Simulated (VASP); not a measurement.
# MnH2O2 (Pyrochroite) (P-3m1) in VASP: a series of runs

One crystal, MnH2O2 (Pyrochroite), is run at these levels: PBE; tasks: single point.

All numbers are computed with VASP 6.6.1; they aren't measurements. Logs are shortened: lines on timing, memory, paths and dates and some standing lists are left out, and cuts for length are marked.

### Step 1. Starting point

It takes space group P-3m1 (No. 164, trigonal). Conventional cell: a = 3.250 Å, b = 3.250 Å, c = 4.480 Å, α = 90.00°, β = 90.00°, γ = 120.00°. Mn (site symmetry -3m) has 6 O at 2.13 Å as nearest neighbours. O (site symmetry 3m) has 1 H at 0.99 Å as nearest neighbours. H (site symmetry 3m) is surrounded by 1 O at 0.99 Å.

### Step 2. Single point, PBE, collinear spin, ferromagnetic start

Contents of INCAR:

```
  ADDGRID = F
  ALGO = Normal
  EDIFF = 1E-6
  ENCUT = 900
  GGA = PE
  ISIF = 2
  ISMEAR = 0
  ISPIN = 2
  LASPH = T
  LCHARG = F
  LMAXMIX = 4
  LORBIT = 11
  LREAL = F
  LWAVE = F
  MAGMOM = 4 0 0 0 0
  NELM = 100
  PREC = Accurate
  SIGMA = 0.05
```

Contents of KPOINTS:

```
k-points
0
Gamma
  5 5 3
```

Contents of POSCAR:

```
MnH2O2
1.0
    3.2500000000      0.0000000000      0.0000000000
   -1.6250000000      2.8145825623      0.0000000000
    0.0000000000      0.0000000000      4.4800000000
Mn O H
1 2 2
Direct
    0.0320340000      0.0048070000      0.0073130000
    0.6651600000      0.2989960000      0.7797920000
    0.3278260000      0.6568010000      0.2227110000
    0.6398940000      0.3018500000      0.5609210000
    0.3098290000      0.6458780000      0.4516750000
```

Potentials or basis: VASP PAW PBE potentials, release 64 (Mn_pv, O, H).

Launch:

```
> cat potpaw_PBE.64/Mn_pv/POTCAR potpaw_PBE.64/O/POTCAR potpaw_PBE.64/H/POTCAR > POTCAR
> mpirun -np 1 vasp_std > vasp.out
```

OUTCAR:

```text
EDIFF = 1E-6
   ENCUT = 900
   GGA = PE
   ISIF = 2
   ISMEAR = 0
   ISPIN = 2
   LASPH = T
   LORBIT = 11
   LREAL = F
   NELM = 100
   PREC = Accurate

 Found     38 irreducible k-points:

 Following reciprocal coordinates:
            Coordinates               Weight
  0.000000  0.000000  0.000000      1.000000
  0.200000 -0.000000  0.000000      2.000000
  0.000000  0.200000  0.000000      2.000000
 -0.200000  0.200000  0.000000      2.000000
  0.400000 -0.000000  0.000000      2.000000
  0.000000  0.400000  0.000000      2.000000
   k-points           NKPTS =     38   k-points in BZ     NKDIM =     38   number of bands    NBANDS=     19
   number of dos      NEDOS =    301   number of ions     NIONS =      5
   total plane-waves  NPLWV =  49152
   dimension x,y,z NGX =    32 NGY =   32 NGZ =   48
   dimension x,y,z NGXF=    64 NGYF=   64 NGZF=   96
   ions per type =               1   2   2
   NGX,Y,Z   is equivalent  to a cutoff of  16.37, 16.37, 17.81 a.u.
   NGXF,Y,Z  is equivalent  to a cutoff of  32.74, 32.74, 35.62 a.u.
 SYSTEM =  unknown system
   PREC   = accura    normal or accurate (medium, high low for compatibility)
   ISTART =      0    job   : 0-new  1-cont  2-samecut
   ICHARG =      2    charge: 1-file 2-atom 10-const
   ISPIN  =      2    spin polarized calculation?
   LNONCOLLINEAR =      F non collinear calculations
   LSORBIT =      F    spin-orbit coupling
   LASPH  =      T    aspherical Exc in radial PAW
   ENCUT  =  900.0 eV  66.15 Ry    8.13 a.u.   7.95  7.95 10.96*2*pi/ulx,y,z
   NELM   =    100;   NELMIN=  2; NELMDL= -5     # of ELM steps
   EDIFF  = 0.1E-05   stopping-criterion for ELM
   LREAL  =      F    real-space projection
   EDIFFG = 0.1E-04   stopping-criterion for IOM
   NSW    =      0    number of steps for IOM
   IBRION =     -1    ionic relax: 0-MD 1-quasi-New 2-CG
   NFREE  =      0    steps in history (QN), initial steepest desc. (CG)
   ISIF   =      2    stress and relaxation
   ISYM   =      2    0-nonsym 1-usesym 2-fastsym
   POTIM  = 0.5000    time-step for ionic-motion
   TEBEG  =    0.0;   TEEND  =   0.0 temperature during run
   PSTRESS=    0.0 pullay stress
   NELECT =      27.0000    total number of electrons
   NUPDOWN=      -1.0000    fix difference up-down
   EMIN   =  10.00;   EMAX   =-10.00  energy-range for DOS
   EFERMI =   0.00;   METHOD = LEGACY
   ISMEAR =     0;   SIGMA  =   0.05  broadening in eV -4-tet -1-fermi 0-gaus
   EFERMI_NEDOS =   21; number of points for ismear=-14 and -15
   IALGO  =     38    algorithm
   IMIX   =      4    mixing-type and parameters
     AMIX     =   0.40;   BMIX     =  1.00
     AMIX_MAG =   1.60;   BMIX_MAG =  1.00
  volume/ion in A,a.u.               =       8.20        55.31
  Fermi-wavevector in a.u.,A,eV,Ry     =   1.424528  2.691967 27.610027  2.029280
  Thomas-Fermi vector in A             =   2.545009
   LORBIT       =     11    0 simple, 1 ext, 2 COOP (PROOUT), +10 PAW based schemes
   GGA     = PE    functional components
   LHFCALC =     F    Hartree Fock is set to
   AEXX    =    0.0000 exact exchange contribution
   IVDW    =     0    specifies the selected vdW correction
   LEPSILON=     F    determine dielectric tensor
   LRPA    =     F    only Hartree local field effects (RPA)
 spin polarized calculation
 Gauss-broadening in eV      SIGMA  =   0.05
  energy-cutoff  :      900.00
  volume of cell :       40.98
 maximum number of plane-waves:      2527
   NGX = 15   NGY = 15   NGZ = 21

 number of electron      27.0000001 magnetization       4.9999826

 Free energy of the ion-electron system (eV)
  ---------------------------------------------------
  ext. energy  EPLUGINS =         0.00000000
  ---------------------------------------------------
  free energy    TOTEN  =       -30.92934498 eV

  energy without entropy =      -30.92908231  energy(sigma->0) =      -30.92921365

 E-fermi :   5.4092     XC(G=0): -10.4980

 val. band max:        5.3602358924   @ k =   0.0000   0.0000   0.3333
 cond. band min:       5.4433452148   @ k =   0.0000   0.0000   0.0000
 fundamental gap:      0.0831093224
 Fermi energy:         5.4091507897

 spin component 1

 k-point     1 :       0.0000    0.0000    0.0000
  band No.  band energies     occupation
      1     -45.0187      1.00000
      2     -44.9187      1.00000
      3     -44.9062      1.00000
      4     -16.7807      1.00000
      5     -15.3435      1.00000
      6      -5.4692      1.00000
[... 11 lines left out ...]
     18       9.0696      0.00000
     19      14.1189      0.00000

 k-point     2 :       0.2000   -0.0000    0.0000
  band No.  band energies     occupation
      1     -45.0168      1.00000
      2     -44.9293      1.00000
      3     -44.9114      1.00000
      4     -16.5558      1.00000
      5     -15.4044      1.00000
      6      -5.0698      1.00000
[... 11 lines left out ...]
     18      10.3424      0.00000
     19      13.6827      0.00000

 k-point     3 :       0.0000    0.2000    0.0000
  band No.  band energies     occupation
      1     -45.0168      1.00000
      2     -44.9304      1.00000
      3     -44.9103      1.00000
      4     -16.5542      1.00000
      5     -15.4060      1.00000
      6      -5.0676      1.00000
[... 11 lines left out ...]
     18      10.3602      0.00000
     19      13.6889      0.00000

 k-point     4 :      -0.2000    0.2000    0.0000
  band No.  band energies     occupation
      1     -45.0168      1.00000
      2     -44.9222      1.00000
      3     -44.9189      1.00000
      4     -16.5581      1.00000
      5     -15.4006      1.00000
      6      -5.0663      1.00000
[... 11 lines left out ...]
     18      10.3122      0.00000
     19      13.7086      0.00000

 k-point     5 :       0.4000   -0.0000    0.0000
  band No.  band energies     occupation
      1     -45.0138      1.00000
      2     -44.9488      1.00000
      3     -44.9174      1.00000
      4     -16.0894      1.00000
      5     -15.5873      1.00000
      6      -4.1439      1.00000
[... 11 lines left out ...]
     18      11.2961      0.00000
     19      12.0975      0.00000

 k-point     6 :       0.0000    0.4000    0.0000
  band No.  band energies     occupation
      1     -45.0138      1.00000
      2     -44.9504      1.00000
      3     -44.9158      1.00000
      4     -16.0741      1.00000
      5     -15.6034      1.00000
      6      -4.1190      1.00000
[... 11 lines left out ...]
     18      11.3112      0.00000
     19      12.0896      0.00000

 [... further k-points ...]

 spin component 2

 k-point     1 :       0.0000    0.0000    0.0000
  band No.  band energies     occupation
      1     -40.2082      1.00000
      2     -40.0882      1.00000
      3     -40.0781      1.00000
      4     -16.5513      1.00000
      5     -15.1327      1.00000
      6      -5.1179      1.00000
[... 11 lines left out ...]
     18       9.7831      0.00000
     19      15.0800      0.00000

 k-point     2 :       0.2000   -0.0000    0.0000
  band No.  band energies     occupation
      1     -40.2054      1.00000
      2     -40.1032      1.00000
      3     -40.0846      1.00000
      4     -16.3310      1.00000
      5     -15.1911      1.00000
      6      -4.7416      1.00000
[... 11 lines left out ...]
     18      11.1718      0.00000
     19      14.8608      0.00000

 k-point     3 :       0.0000    0.2000    0.0000
  band No.  band energies     occupation
      1     -40.2054      1.00000
      2     -40.1046      1.00000
      3     -40.0832      1.00000
      4     -16.3292      1.00000
      5     -15.1928      1.00000
      6      -4.7373      1.00000
[... 11 lines left out ...]
     18      11.1822      0.00000
     19      14.8976      0.00000

 k-point     4 :      -0.2000    0.2000    0.0000
  band No.  band energies     occupation
      1     -40.2054      1.00000
      2     -40.0966      1.00000
      3     -40.0917      1.00000
      4     -16.3333      1.00000
      5     -15.1871      1.00000
      6      -4.7419      1.00000
[... 11 lines left out ...]
     18      11.1513      0.00000
     19      14.9037      0.00000

 k-point     5 :       0.4000   -0.0000    0.0000
  band No.  band energies     occupation
      1     -40.2010      1.00000
      2     -40.1306      1.00000
      3     -40.0917      1.00000
      4     -15.8752      1.00000
      5     -15.3689      1.00000
      6      -3.8739      1.00000
[... 11 lines left out ...]
     18      11.8106      0.00000
     19      13.5032      0.00000

 k-point     6 :       0.0000    0.4000    0.0000
  band No.  band energies     occupation
      1     -40.2009      1.00000
      2     -40.1322      1.00000
      3     -40.0900      1.00000
      4     -15.8593      1.00000
      5     -15.3856      1.00000
      6      -3.8330      1.00000
[... 11 lines left out ...]
     18      11.8333      0.00000
     19      13.5089      0.00000

 [... further k-points ...]

------------------------ aborting loop because EDIFF is reached ----------------------------------------

  FORCE on cell =-STRESS in cart. coord.  units (eV):
  Direction    XX          YY          ZZ          XY          YZ          ZX
  --------------------------------------------------------------------------------------
  -------------------------------------------------------------------------------------
  Total        3.9750681      3.7716006      1.0633642     -0.1556461     -0.1713002      0.0980470
  in kB      155.4102951    147.4554761     41.5735622     -6.0851795     -6.6971990      3.8332727
  external PRESSURE =     114.8131111 kB  Pullay stress =       0.0000000 kB

 VOLUME and BASIS-vectors are now :
 -----------------------------------------------------------------------------
  energy-cutoff  :      900.00
  volume of cell :       40.98
      direct lattice vectors                 reciprocal lattice vectors
     3.250000000  0.000000000  0.000000000     0.307692308  0.177646237  0.000000000
    -1.625000000  2.814582562  0.000000000     0.000000000  0.355292473  0.000000000
     0.000000000  0.000000000  4.480000000     0.000000000  0.000000000  0.223214286

 POSITION                                       TOTAL-FORCE (eV/Angst)
 -----------------------------------------------------------------------------------
      0.09630      0.01353      0.03276        -0.643754     -0.459725     -0.184065
      1.67590      0.84155      3.49347         0.147200      0.350138     -1.436582
     -0.00187      1.84862      0.99775         0.272882      0.006812      3.123623
      1.58915      0.84958      2.51293         0.122136      0.031095      0.332728
     -0.04261      1.81788      2.02350         0.101536      0.071680     -1.835703
 -----------------------------------------------------------------------------------
    total drift:                               -0.000176      0.000388      0.000027

  FREE ENERGIE OF THE ION-ELECTRON SYSTEM (eV)
  ---------------------------------------------------
  free  energy   TOTEN  =       -30.9293449827 eV

  energy  without entropy=      -30.9290823132  energy(sigma->0) =      -30.92921365

 total charge

# of ion       s       p       d       tot
------------------------------------------
    1        0.218   6.214   4.987  11.419
    2        1.557   3.571   0.000   5.128
    3        1.556   3.549   0.000   5.104
    4        0.607   0.123   0.000   0.730
    5        0.562   0.098   0.000   0.660
--------------------------------------------------
tot          4.499  13.555   4.987  23.041

 magnetization (x)

# of ion       s       p       d       tot
------------------------------------------
    1        0.028   0.030   4.411   4.468
    2        0.019   0.081   0.000   0.100
    3        0.019   0.082   0.000   0.101
    4        0.007   0.003   0.000   0.010
    5        0.009   0.003   0.000   0.012
--------------------------------------------------
tot          0.082   0.199   4.411   4.691
```

Run time: 86 s. Hardware: 1 thread of Intel Xeon 6975P-C (Granite Rapids), shared host; peak memory 0.31 GiB.

These settings aren't checked as converged: the numbers below hold their error.

Results:

```
Free energy                                           : -30.9293 eV
Pressure                                              : 11.5 GPa
Largest force                                         : 3.136 eV/Å
Band gap on the k mesh                                : 0.08 eV, indirect (least direct gap 0.22 eV)
Net moment                                            : 5.00 μB per cell
Site moments                                          : Mn +4.47; O +0.10; H +0.01 μB
Valence electrons inside the program's atomic spheres : Mn 11.42; O 5.13, 5.10; H 0.73, 0.66
```

Caveat: the k mesh is coarse (spacing up to 0.47 Å⁻¹), so the values aren't converged; an odd mesh through Γ misses points on the zone boundary, where band edges often lie; a cell with one magnetic atom can't hold antiferromagnetic order, which such compounds often take.

### Step 3. Single point, PBE, collinear spin, ferromagnetic start

Changes to INCAR since step 2:

```diff
@@ -3,3 +3,3 @@
   EDIFF = 1E-6
-  ENCUT = 900
+  ENCUT = 400
   GGA = PE
```

Contents of KPOINTS:

```
k-points
0
Gamma
  8 8 5
```

Contents of POSCAR:

```
MnH2O2
1.0
    3.2500000000      0.0000000000      0.0000000000
   -1.6250000000      2.8145825623      0.0000000000
    0.0000000000      0.0000000000      4.4800000000
Mn O H
1 2 2
Direct
    0.0000000000      0.0000000000      0.0000000000
    0.6666666667      0.3333333333      0.7740000000
    0.3333333333      0.6666666667      0.2260000000
    0.6666666667      0.3333333333      0.5540000000
    0.3333333333      0.6666666667      0.4460000000
```

Potentials or basis: VASP PAW PBE potentials, release 64 (Mn_pv, O, H).

Launch:

```
> cat potpaw_PBE.64/Mn_pv/POTCAR potpaw_PBE.64/O/POTCAR potpaw_PBE.64/H/POTCAR > POTCAR
> mpirun -np 1 vasp_std > vasp.out
```

Run time: 31 s. Hardware: 1 thread of Intel Xeon 6975P-C (Granite Rapids), shared host; peak memory 0.17 GiB.

These settings aren't checked as converged: the numbers below hold their error.

Results:

| Property | Result |
| --- | --- |
| Free energy | -31.0759 eV |
| Largest force | 1.224 eV/Å |
| Band gap on the k mesh | 0.30 eV, indirect (least direct gap 0.46 eV) |
| Net moment | 5.00 μB per cell |
| Site moments | Mn +4.49; O +0.10; H +0.01 μB |
| Valence electrons inside the program's atomic spheres | Mn 11.39; O 5.17; H 0.72 |

Caveat: the cutoff is under 1.25 times the usual one of these potentials, so pressure, stress and relaxed cells hold a basis-set (Pulay) error; an odd mesh through Γ misses points on the zone boundary, where band edges often lie; a cell with one magnetic atom can't hold antiferromagnetic order, which such compounds often take; forces of over 1 eV/Å show positions far from the minimum, so gaps and moduli don't describe the material at rest.

### Step 4. Single point, PBE, collinear spin, ferromagnetic start

INCAR is that of step 3.

KPOINTS is that of step 3.

Contents of POSCAR:

```
MnH2O2
1.0
    3.2500000000      0.0000000000      0.0000000000
   -1.6250000000      2.8145825623      0.0000000000
    0.0000000000      0.0000000000      4.4800000000
Mn O H
1 2 2
Direct
    0.0320340000      0.0048070000      0.0073130000
    0.6651600000      0.2989960000      0.7797920000
    0.3278260000      0.6568010000      0.2227110000
    0.6398940000      0.3018500000      0.5609210000
    0.3098290000      0.6458780000      0.4516750000
```

Launch:

```
> cat potpaw_PBE.64/Mn_pv/POTCAR potpaw_PBE.64/O/POTCAR potpaw_PBE.64/H/POTCAR > POTCAR
> mpirun -np 1 vasp_std > vasp.out
```

Run time: 75 s. Hardware: 1 thread of Intel Xeon 6975P-C (Granite Rapids), shared host; peak memory 0.25 GiB.

The run converged, but some of its settings lie outside the range that counts as converged, so its numbers aren't taken as properties of the crystal.

Results:

* Free energy: -30.9338 eV
* Largest force: 3.076 eV/Å
* Band gap on the k mesh: 0.05 eV, indirect (least direct gap 0.21 eV)
* Net moment: 5.00 μB per cell
* Site moments: Mn +4.47; O +0.10; H +0.01 μB
* Valence electrons inside the program's atomic spheres: Mn 11.42; O 5.17, 5.14; H 0.72, 0.66

Caveat: the cutoff is under 1.25 times the usual one of these potentials, so pressure, stress and relaxed cells hold a basis-set (Pulay) error; an odd mesh through Γ misses points on the zone boundary, where band edges often lie; a cell with one magnetic atom can't hold antiferromagnetic order, which such compounds often take.

### Step 5. The reference run

An earlier run on the cell as given: functional PBE; potentials or basis VASP PAW PBE potentials, release 64 (Mn_pv, O, H); cutoff 520 eV; k mesh 9 × 9 × 6; occupations fermi-dirac, width 0.05 eV; collinear spin, ferromagnetic start; starting moments [4.0, 0.0, 0.0, 0.0, 0.0] μB.

* Pressure: 11.1 GPa
* Largest force: 1.264 eV/Å
* Band gap on the k mesh: 0.29 eV, indirect (least direct gap 0.47 eV)
* Net moment: 5.00 μB per cell
* Site moments: Mn +4.48; O +0.10; H +0.01 μB
* Valence electrons inside the program's atomic spheres: Mn 11.39; O 5.13; H 0.72
